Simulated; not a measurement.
## InRh: equation of state with PBEsol

InRh:

```xyz
2
Lattice="3.1960 0.0000 0.0000 0.0000 3.1960 0.0000 0.0000 0.0000 3.1960" Properties=species:S:1:pos:R:3 pbc="T T T"
In    1.5980    1.5980    1.5980
Rh    0.0000    0.0000    0.0000
```

* Program: an electronic-structure code
* Task: equation of state
* Functional: PBEsol
* Potentials or basis: built-in PAW
* Cutoff: 420 eV
* Density cutoff: 1680 eV
* k mesh: 8 × 8 × 8
* Occupations: fermi-dirac, width 0.05 eV
* Spin: no spin polarisation

- Equilibrium volume: 16.21 Å³/atom
- Bulk modulus: 174 GPa
- Pressure derivative of the bulk modulus: 5.1

Energy against volume, from the lowest point:
| volume (Å³/atom) | energy (meV/atom) |
| --- | --- |
| 15.343 | 28.03 |
| 15.670 | 10.25 |
| 15.996 | 1.25 |
| 16.323 | 0.00 |
| 16.649 | 5.67 |
| 16.976 | 17.40 |
| 17.302 | 34.48 |

All runs of the series together: 6 s on 2 threads of Intel(R) Xeon(R) Platinum 8375C CPU @ 2.90GHz (Ice Lake), with other jobs on the host.
